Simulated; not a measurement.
# SrSnP(001) (P4/nmm bulk, slab 16 Å thick): simulated STM, part 2 of 2

The task: relax SrSnP(001) (P4/nmm bulk, slab 16 Å thick) and compute the vacuum tail of its states by energy, as an STM tip samples it.

DFT PBEsol, scalar-relativistic, plane waves, PAW.

## Step 3: Densities by energy window

The windows are in eV from the zero of bias; a denser mesh resolves them.

input.yaml reads:

```yaml
crystal:
  lattice:
    - [4.38118796, 0.0, 0.0]
    - [0.0, 4.38118796, 0.0]
    - [0.0, 0.0, 35.5085096458]
  atoms:
    - { symbol: P, position: [0.0, 0.5, 0.2816226336] }
    - { symbol: Sr, position: [0.5, 0.0, 0.2832614959] }
    - { symbol: Sr, position: [0.0, 0.5, 0.3679853028] }
    - { symbol: P, position: [0.5, 0.0, 0.3696241651] }
    - { symbol: Sn, position: [0.5, 0.0, 0.4387900663] }
    - { symbol: Sn, position: [0.0, 0.5, 0.4654170494] }
    - { symbol: P, position: [0.0, 0.5, 0.5341945929] }
    - { symbol: Sr, position: [0.5, 0.0, 0.5360432845] }
    - { symbol: Sr, position: [0.0, 0.5, 0.6201149398] }
    - { symbol: P, position: [0.5, 0.0, 0.6194293314] }
    - { symbol: Sn, position: [0.5, 0.0, 0.6897765229] }
    - { symbol: Sn, position: [0.0, 0.5, 0.7219927372] }
basis:
  ecutwfc: 420
  fft_grid_basis: typed
kpoints:
  mp_grid: { grid: [14, 14, 1] }
hamiltonian:
  xc: pbesol
scf:
  occupations: { method: gaussian, width: 0.05 }
output:
  forces: true
  eigenvalues: true
  band_densities:
    - { e_range: [-2.0, -1.0] }
    - { e_range: [-1.0, -0.5] }
    - { e_range: [-0.5, -0.25] }
    - { e_range: [-0.25, 0.0] }
    - { e_range: [0.0, 0.25] }
    - { e_range: [0.25, 0.5] }
    - { e_range: [0.5, 1.0] }
    - { e_range: [1.0, 1.5] }
  band_residual_tolerance: 1.0e-05
  write_potential: true
  elf: true
  write_density: true
  volumetric_format: npy
efield:
  axis: 3
  dipole_correction: true
  ramp_width: 0.04
checkpoint:
  read: start.run
  write: ck
  compress: false
  write_wavefunctions: false
  write_every: 100000
```

On the command line:

```console
$ dft run input.yaml --threads 2 --pin off --max-ram 4423MiB --backend cpu --events-out ev --progress --plain --runs-dir out
```

The log of the run:

```text
Warning: RAYON_NUM_THREADS=2 ignored (pool sized by the plan → 2); use --threads N
Engine: dft, aarch64-unknown-linux-gnu
Pseudopotentials: kind: paw
Pseudopotential: P, paw, valence charge 5, recommended cutoff 420 eV (normal), P.paw
Pseudopotential: Sr, paw, valence charge 10, recommended cutoff 420 eV (normal), Sr.paw
Pseudopotential: Sn, paw, valence charge 14, recommended cutoff 420 eV (normal), Sn.paw
Functional definition: PBEsol
  exchange = pbesol_x
  correlation = pbesol_c
Crystal: 12 atoms, lattice volume = 681.579 Å³
Basis set: ecut = 420 eV, 13423 PW (Γ), exchange–correlation on 60×60×480 points (8 copies of the dense FFT grid, shifted against one another)
Bands: 70, of which v1, the nominal top of the filled ones, is band 58 counted from 1 (57 counted from 0)
Symmetry: 8 space group operations
Space group: P4mm (ITA 99), of the structure as read, at distance tolerance 8.8e-5 Å
k-points: 36 of 196
Non-local potential: P, projectors of the file, l = 0: 2, l = 1: 2, l = 2: 2
Non-local potential: Sr, projectors of the file, l = 0: 3, l = 1: 2, l = 2: 2
Non-local potential: Sn, projectors of the file, l = 0: 2, l = 1: 2, l = 2: 2, l = 3: 2
PAW form: soft (Blöchl's): semilocal exchange-correlation on the pseudo side does not see the compensation charge
PAW frozen core: P, regenerated for the run's functional, and the local potential with it (the file was generated under x = pbe(κ = 0.804, μ = 0.2195149727645171), c = pbe(β = 0.06672455060314922))
PAW frozen core: Sr, regenerated for the run's functional, and the local potential with it (the file was generated under x = pbe(κ = 0.804, μ = 0.2195149727645171), c = pbe(β = 0.06672455060314922))
PAW frozen core: Sn, regenerated for the run's functional, and the local potential with it (the file was generated under x = pbe(κ = 0.804, μ = 0.2195149727645171), c = pbe(β = 0.06672455060314922))
PAW one-centre angular grid: P, 110 points (default); XC on 64 Gauss nodes
PAW one-centre angular grid: Sr, 110 points (default); XC on 64 Gauss nodes
PAW one-centre angular grid: Sn, 590 points (default); XC on 64 Gauss nodes
Initial density: read from a saved state, or passed on in memory by an earlier SCF of this step, an earlier step, the calling program or the single point that the run made first
Initial wavefunctions: pseudopotential atomic-orbital guess
Functional: x = pbesol(κ = 0.804, μ = 0.12345679012345678), c = pbesol(β = 0.046)
iter 1 solved again at ethr=1.27e-4 eV; its pass at ethr=3.10e-3 eV (dr2=1.47e-1 eV) is discarded
SCF iter   1: F=—  HF=-40734.745903 eV  |F-HF|=—  |Δ(HF+E_count)|=         —  Δρ=1.28e-3  dr2=1.58e-1  ethr=1.27e-4  p=-0.032 e·Å  D=-8.39e-3 V/Å  ΔV_dip=0.30 eV  dr2_dipole=1.26e-1  V_vac-E_F(+/−)=4.67/4.37 eV  ⟨swp⟩=3.9  Hψ=19069  notcnv=0
efield: sawtooth ramp at fractional position 0.9800 (handed on by an earlier solve), width 0.0400; the density the first Hamiltonian is built on has a dipole p = -0.032 e·Å; the dipole correction subtracts the counter field D = -8.39e-3 V/Å, which shifts the + side's vacuum level by +0.30 eV against the − side's; the planar-averaged density in the ramp window peaks in size at 4.5e-8 e/Å³
preconditioner: auto → LDOS  [metal: Δε(μ)=0.027 eV  Ē_g=6.238 eV  σ=0.050 eV  W_gap=0.29  n_scr=94 (ndim 8)  ℏωp=9.4 eV  f_vac=0.456  D(μ)=7.86/eV (n_scr^D=20)  β→1.0]
SCF iter   2: F=—  HF=-40734.742587 eV  |F-HF|=—  |Δ(HF+E_count)|=   3.32e-3  Δρ=6.28e-4  dr2=1.70e-2  ethr=1.27e-4  p=-0.021 e·Å  D=-5.63e-3 V/Å  ΔV_dip=0.20 eV  dr2_dipole=7.05e-3  V_vac-E_F(+/−)=4.61/4.41 eV  ⟨swp⟩=1.8  Hψ=2564  notcnv=0
SCF iter   3: F=—  HF=-40734.742312 eV  |F-HF|=—  |Δ(HF+E_count)|=   2.76e-4  Δρ=3.46e-4  dr2=7.90e-3  ethr=1.47e-5  p=-0.022 e·Å  D=-5.77e-3 V/Å  ΔV_dip=0.21 eV  dr2_dipole=4.87e-3  V_vac-E_F(+/−)=4.61/4.40 eV  ⟨swp⟩=2.1  Hψ=3496  notcnv=0  defer=2
SCF iter   4: F=—  HF=-40734.742031 eV  |F-HF|=—  |Δ(HF+E_count)|=   2.81e-4  Δρ=5.02e-5  dr2=1.07e-4  ethr=6.81e-6  p=-0.022 e·Å  D=-5.82e-3 V/Å  ΔV_dip=0.21 eV  dr2_dipole=2.50e-5  V_vac-E_F(+/−)=4.62/4.41 eV  ⟨swp⟩=1.8  Hψ=2654  notcnv=0  defer=2
SCF iter   5: F=—  HF=-40734.742040 eV  |F-HF|=—  |Δ(HF+E_count)|=   9.27e-6  Δρ=1.92e-5  dr2=1.13e-5  ethr=9.23e-8  p=-0.022 e·Å  D=-5.79e-3 V/Å  ΔV_dip=0.21 eV  dr2_dipole=2.25e-6  V_vac-E_F(+/−)=4.62/4.41 eV  ⟨swp⟩=2.0  Hψ=3280  notcnv=0  defer=2
SCF iter   6: F=—  HF=-40734.741953 eV  |F-HF|=—  |Δ(HF+E_count)|=   8.69e-5  Δρ=6.25e-6  dr2=1.40e-6  ethr=9.77e-9  p=-0.022 e·Å  D=-5.78e-3 V/Å  ΔV_dip=0.21 eV  dr2_dipole=5.01e-7  V_vac-E_F(+/−)=4.62/4.41 eV  ⟨swp⟩=2.0  Hψ=3680  notcnv=0  defer=2
SCF iter   7: F=-40734.741953 eV  HF=-40734.741954 eV  |F-HF|=3.37e-8  |Δ(HF+E_count)|=   2.42e-8  Δρ=1.77e-6  dr2=8.10e-8  ethr=8.62e-11  p=-0.022 e·Å  D=-5.77e-3 V/Å  ΔV_dip=0.20 eV  dr2_dipole=8.91e-9  V_vac-E_F(+/−)=4.62/4.41 eV  ⟨swp⟩=27.6  Hψ=30653  notcnv=0
SCF 1 converged in 7 iterations: F = -40734.741953 eV  dr2 = 8.10e-8
NSCF: frozen V_eff on 1 k-points
efield: sawtooth ramp at fractional position 0.9800 (kept from the solve that this one continues, or follows in the run), width 0.0400; the density the first Hamiltonian is built on has a dipole p = -0.022 e·Å; the dipole correction subtracts the counter field D = -5.77e-3 V/Å, which shifts the + side's vacuum level by +0.20 eV against the − side's; the planar-averaged density in the ramp window peaks in size at 4.9e-8 e/Å³
WARN: The input density's exchange-correlation potential varies sharply where the density is thin. Do not read a vacuum level from v_tot or v_xc, or from such a field of the output density. On a cell that repeats whose density bears no net charge and no dipole along the vacuum's axis use v_es (v_loc + v_h of the components); under efield.dipole_correction with no amplitude use v_es + v_field, which holds any external_charges[].barrier, or the levels of the report's work_function block, which leave it out; under a non-zero efield.amplitude the vacuum is tilted and has no level; on a cell that repeats and bears such a dipole with no correction it is tilted too, and efield.dipole_correction with no amplitude gives each side of its ramp a level where efield: is served; in a cell that repeats whose density bears a net charge (total_charge, or a fill off its count) it is curved and has none; of a slab under crystal.periodic whose density bears no net charge use v_es, which has a level on each side, short of where the two are joined; of another it falls or rises all the way out and has none; of a slab beside external_charges read slab_vacuum_level instead, which it has where they leave it neutral. The grid or the basis barely resolves most such structure, and the values can differ between equally converged runs; as a rule a tighter scf.convergence.dr2_threshold does not remove it. Where the density itself ripples (under the LDA too) a higher basis.ecutwfc lessens it. The files hold the spikes' plane waves up to the density's cutoff. Files: v_tot and the like, and their columns of v_z.tsv (output.write_potential); v_xc and the like, and their columns of v_comp_z.tsv (output.write_potential_components); where files of the output density stand in their place, no point of their own thin density is over the threshold below, and this is of outcome.potential() and, of a run that writes arrays (npy), the arrays of these names. Measured: with its Gaussian average of σ = 0.25 Å subtracted twice, the exchange-correlation potential is over 0.1 eV at 10 of the grid points where the equally averaged density (valence and model cores) is under 1e-3 e/Å³, and 0.124 eV at the most among them, at an averaged density of 8.8e-8 e/Å³. See output.write_potential in the manual, Limitations
SCF converged after 7 iterations
Free energy (F): -40734.741953 eV
Harris-Foulkes:  -40734.741954 eV  (|F-HF|=3.37e-8)
Internal energy: -40734.731856 eV  (E = F + TS)
E sigma→0 (E₀):  -40734.736905 eV
Entropy (-TS):   -0.010098 eV (-0.841 meV/atom)
Fermi energy:    1.542720 eV
Dipole field:    D = -0.005839 V/Å  (p = -0.021994 e·Å, saw-weighted, corrected)
Work function:   Φ+ = 4.6177 eV   Φ− = 4.4104 eV
Levels:          The Fermi level and band energies are counted from a zero that moves with the ramp; work functions are not
--- Per-component energies (eV) ---
  E_band       = -1509.788099
  E_kinetic    = 1999.637208
  E_local      = -99868.975355  (includes V_loc(G=0)·N_el)
  E_nonlocal   = 827.028691
  E_hartree    = 49207.702384
  E_xc         = -2442.803154
  E_vxc        = -1269.897082  (∫ρ·V_xc dr)
  E_paw        = -29053.155958  (= ΣΔE_a)
  E_vpaw       = -1613.285644  (= ΣTr[D̂ρ^β])
  E_aug_tail   = 0.000005  (compensation charges beyond the density's cutoff)
  E_efield     = 0.000064  (sawtooth field / dipole correction)
  E_vefield    = 0.315710  (∫n·V_field dr)
  E_ewald      = 38593.973126
  E_core_change = 1.861133  (= ΣΔE_core)
  E_smearing   = -0.010098  (= −TS)
  E_closure    = 0.000000  (closes the sum)
  Σ components = -40734.741953   (vs F -40734.741953, Δ=0.00e0)
--- Forces (eV/Å), atoms counted from 1 ---
  atom   1  P     -0.00000000     0.00000000     0.26975274
  atom   2  Sr    -0.00000000     0.00000000    -0.09804547
  atom   3  Sr     0.00000000     0.00000000    -0.25700926
  atom   4  P     -0.00000000     0.00000000     0.33362579
  atom   5  Sn    -0.00000000     0.00000000    -0.22328770
  atom   6  Sn     0.00000000     0.00000000    -0.05444208
  atom   7  P     -0.00000000     0.00000000     0.05559230
  atom   8  Sr    -0.00000000     0.00000000    -0.02416541
  atom   9  Sr     0.00000000     0.00000000     0.01025774
  atom  10  P      0.00000000     0.00000000    -0.02081009
  atom  11  Sn     0.00000000     0.00000000    -0.03003880
  atom  12  Sn    -0.00000000     0.00000000     0.03859394
  max |Σ_I F_I| component: 2.37e-5 eV/Å
--- Band table (eV; the first three rows and the last of 36) ---
  k-point 0: bands = ["-33.0685", "-33.0010", "-32.8291", "-32.7706", "-19.9398", "-19.8761", "-19.8298", "-19.7659", "-19.7659", "-19.7646", "-19.7626", "-19.7415", "-19.7378", "-19.7138", "-19.7138", "-19.6825", "-19.6825", "-19.6820", "-19.6789", "-19.5116", "-19.5006", "-19.4770", "-19.4703", "-19.4703", "-15.2856", "-15.1577", "-15.0904", "-15.0904", "-15.0142", "-14.9968", "-14.9968", "-14.9164", "-14.8661", "-14.8661", "-14.7246", "-14.7246", "-8.9529", "-8.3911", "-8.2334", "-6.6997", "-6.5795", "-6.4194", "-3.1839", "-2.9099", "-0.6254", "-0.0031", "-0.0031", "0.1743", "0.5150", "0.6581", "0.6581", "1.0184", "1.0184", "1.0569", "1.3951", "1.7479", "1.7479", "2.0008", "2.0008", "2.2296", "2.2296", "2.8795", "3.2005", "3.2254", "3.7406", "4.2820", "4.7818", "4.8932", "4.8932", "4.9646"]
  k-point 1: bands = ["-33.0683", "-33.0008", "-32.8288", "-32.7704", "-19.9380", "-19.8744", "-19.8304", "-19.7755", "-19.7671", "-19.7620", "-19.7555", "-19.7424", "-19.7370", "-19.7158", "-19.7127", "-19.6831", "-19.6831", "-19.6809", "-19.6791", "-19.5109", "-19.5007", "-19.4798", "-19.4701", "-19.4679", "-15.2846", "-15.1619", "-15.0938", "-15.0892", "-15.0132", "-15.0036", "-14.9962", "-14.9206", "-14.8698", "-14.8651", "-14.7308", "-14.7240", "-8.9235", "-8.3653", "-8.2133", "-6.6754", "-6.5479", "-6.3924", "-3.2269", "-2.9504", "-0.6515", "-0.4673", "0.0105", "0.1973", "0.5366", "0.6226", "0.6542", "0.8537", "0.9699", "1.0640", "1.4035", "1.7373", "1.7544", "1.9655", "1.9658", "2.1205", "2.1735", "3.0351", "3.2624", "3.3551", "3.8754", "4.4144", "4.7385", "4.8842", "4.9085", "5.0955"]
  k-point 2: bands = ["-33.0677", "-33.0003", "-32.8282", "-32.7699", "-19.9326", "-19.8694", "-19.8321", "-19.7856", "-19.7717", "-19.7600", "-19.7494", "-19.7422", "-19.7347", "-19.7195", "-19.7101", "-19.6849", "-19.6849", "-19.6797", "-19.6790", "-19.5092", "-19.5010", "-19.4844", "-19.4693", "-19.4643", "-15.2819", "-15.1750", "-15.1020", "-15.0861", "-15.0224", "-15.0108", "-14.9947", "-14.9337", "-14.8787", "-14.8622", "-14.7477", "-14.7223", "-8.8380", "-8.2921", "-8.1564", "-6.6064", "-6.4541", "-6.3127", "-3.3710", "-3.0866", "-0.9660", "-0.7368", "-0.2652", "0.0434", "0.4182", "0.4901", "0.6280", "0.6297", "0.8410", "1.0606", "1.2622", "1.4646", "1.7230", "1.8851", "1.9742", "2.0573", "2.3523", "3.2972", "3.4332", "3.7205", "4.2075", "4.5868", "4.7478", "4.8815", "4.9550", "5.3331"]
  k-point 35: bands = ["-33.0600", "-32.9934", "-32.8205", "-32.7633", "-19.8663", "-19.8561", "-19.8174", "-19.7694", "-19.7688", "-19.7688", "-19.7605", "-19.7418", "-19.7373", "-19.7167", "-19.7167", "-19.7126", "-19.6852", "-19.6852", "-19.6780", "-19.5186", "-19.5019", "-19.4961", "-19.4730", "-19.4730", "-15.2333", "-15.1923", "-15.1923", "-15.1603", "-15.0840", "-15.0840", "-14.9658", "-14.9658", "-14.9474", "-14.9390", "-14.8107", "-14.8107", "-8.1561", "-8.0453", "-7.8169", "-6.3612", "-4.5322", "-4.4649", "-4.4634", "-4.1353", "-2.0725", "-2.0725", "-1.3792", "-1.3792", "-0.4047", "-0.3642", "-0.1553", "-0.1553", "0.1197", "0.3077", "0.3077", "0.7532", "0.7532", "1.1790", "1.1790", "1.6038", "2.0175", "3.0247", "3.0247", "3.8838", "3.8838", "4.3862", "4.6447", "5.0377", "5.0377", "5.4210"]
--- Band densities, each state counted as filled ---
  window                                       electrons  max residual (eV)  cut levels
  e_range: [-2, -1]                            10.622449             3.5e-9           0
  e_range: [-1, -0.5]                           3.387755             3.5e-9           0
  e_range: [-0.5, -0.25]                        4.030612             3.5e-9           0
  e_range: [-0.25, 0]                           1.806122             4.6e-9           0
  e_range: [0, 0.25]                            1.622449             3.4e-6           0
  e_range: [0.25, 0.5]                          1.336735             3.3e-6           0
  e_range: [0.5, 1]                             1.163265             3.5e-6           0
  e_range: [1, 1.5]                             1.010204             2.5e-6           0
```

Wall time 4.5 min (2 threads of Arm Neoverse N1, shared host); peak memory 1.6 GiB.

This gives work function 4.62 eV (top face), 4.41 eV (bottom face); dipole along +c -0.022 e·Å per cell.

band_densities.tsv:

```
# window	n_electrons	max_residual_ev	n_cut_levels
# fermi_ev = 1.542720
# range_zeros_ev = 1.542720
# range_zeros_ev: from where a range's energies are measured, in spin up and in spin down where the run solves two channels
e_range_-2_-1	10.622449	3.515e-9	0
e_range_-1_-0.5	3.387755	3.511e-9	0
e_range_-0.5_-0.25	4.030612	3.459e-9	0
e_range_-0.25_0	1.806122	4.635e-9	0
e_range_0_0.25	1.622449	3.393e-6	0
e_range_0.25_0.5	1.336735	3.348e-6	0
e_range_0.5_1	1.163265	3.492e-6	0
e_range_1_1.5	1.010204	2.545e-6	0
```

## Step 4: STM images

The STM signal is simulated in the Tersoff–Hamann approximation, with heights counted from the topmost nucleus.

Images at several biases, each described by its contrast.

| bias | set point (e/Å³) | corrugation | brightest over |
| --- | --- | --- | --- |
| −2.00 V | 5.5 × 10⁻⁵ | 59 pm | top Sn atoms |
| −1.00 V | 5.2 × 10⁻⁵ | 62 pm | top Sn atoms |
| −0.50 V | 4.5 × 10⁻⁵ | 56 pm | top Sn atoms |
| −0.25 V | 1.7 × 10⁻⁵ | 59 pm | top Sn atoms |
| +0.25 V | 1.1 × 10⁻⁵ | 1.2 Å | top Sn atoms |
| +0.50 V | 2.2 × 10⁻⁵ | 1.2 Å | top Sn atoms |
| +1.00 V | 2.9 × 10⁻⁵ | 98 pm | top Sn atoms |
| +1.50 V | 3.7 × 10⁻⁵ | 78 pm | top Sn atoms |

The slab has states at the Fermi level, though not all of them need reach the top face. Its work function (top face) is 4.62 eV.

Constant-current image at a set point of 1.6 × 10⁻⁴ e/Å³, bias −0.25 V (filled states), over one surface cell. Columns run along a, rows up along b; exposed atoms at Sn (0.00, 0.50), Sn (0.50, 0.00).

Ten even steps from '0' (0.00 Å) to '9' (1.02 Å):
```
5544432210000012234445
5555443211000112344555
6665544321111123445566
7777665443222344566777
8887766544333445667788
9888876654434456678888
9998877655444556778899
9999887765545567788999
9999987765545567789999
9999887765545567788999
9999887665444566788999
9888876654434456678888
8887766544333445667788
7777665443222344566777
7766654432212234456667
5555443211000112344555
5544432210000012234445
4444332110000011233444
```

The brightest spots lie over the top Sn atoms; the darkest points are over the Sn atoms about 1.1 Å below the slab's top atoms. The corrugation is 1.0 Å at a mean tip height of 2.9 Å.

Constant-current image at a set point of 3.1 × 10⁻⁶ e/Å³, bias +0.25 V (empty states), over one surface cell. Columns run along a, rows up along b; exposed atoms at Sn (0.00, 0.50), Sn (0.50, 0.00).

Values in Å, 9 rows by 11 columns:
```
0.68 0.65 0.57 0.44 0.25 0.07 0.07 0.25 0.44 0.57 0.65
0.76 0.73 0.66 0.54 0.39 0.25 0.25 0.39 0.54 0.66 0.73
0.91 0.89 0.83 0.73 0.61 0.51 0.51 0.61 0.73 0.83 0.89
0.98 0.96 0.91 0.82 0.70 0.62 0.62 0.70 0.82 0.91 0.96
1.03 1.01 0.95 0.86 0.76 0.68 0.68 0.76 0.86 0.95 1.01
1.01 0.99 0.93 0.84 0.73 0.65 0.65 0.73 0.84 0.93 0.99
0.91 0.89 0.83 0.73 0.61 0.51 0.51 0.61 0.73 0.83 0.89
0.81 0.79 0.72 0.61 0.47 0.35 0.35 0.47 0.61 0.72 0.79
0.68 0.65 0.57 0.44 0.25 0.07 0.07 0.25 0.44 0.57 0.65
```

The brightest spots lie over the top Sn atoms; the darkest points are over the Sn atoms about 1.1 Å below the slab's top atoms. The corrugation is 1.0 Å at a mean tip height of 4.4 Å.

## Step 5: More from the same densities

Decay of the current with height.

Near 4 Å the plane average falls as exp(−2.33 z/Å), a factor of 10 per ångström, which gives an apparent barrier of 5.2 eV (0.952 eV Å² times the slope squared). The vacuum level lies 4.62 eV above zero bias.

Shares of each window's states by atomic plane (%), top plane first:

```
  window (eV)  states  1 Sn  2 Sn  3 SrP  4 SrP  5 Sn  6 Sn  7 SrP  8 SrP
     -2 to -1   10.62     6     6     20     23     7     7     22     10
   -1 to -0.5    3.39     9     8     18     14     4     5     14     28
-0.5 to -0.25    4.03     9     7     10      5     3     3     10     54
  -0.25 to +0    1.81    13    10     11      6     4     4      9     42
  +0 to +0.25    1.62    15    12      8      7     8     7     10     32
+0.25 to +0.5    1.34    24    19     10      7     9     9      7     14
   +0.5 to +1    1.16    21    17      7      8    17    16      7      8
   +1 to +1.5    1.01    21    18      8      9    19    18      5      1
```

## Step 6: What came out

This closing draws on all 2 parts.

| quantity | value |
| --- | --- |
| work function, top face | 4.62 eV |
| gap of the slab on its mesh | none (metal) |
| corrugation at −0.25 V, tip 2.9 Å up | 1.0 Å |
| corrugation at +0.25 V, tip 4.4 Å up | 1.0 Å |

In words: At −0.25 V the brightest spots lie over the top Sn atoms; the darkest points are over the Sn atoms about 1.1 Å below the slab's top atoms. At +0.25 V the brightest spots lie over the top Sn atoms; the darkest points are over the Sn atoms about 1.1 Å below the slab's top atoms. The model has an s-wave tip and no tip-sample forces.
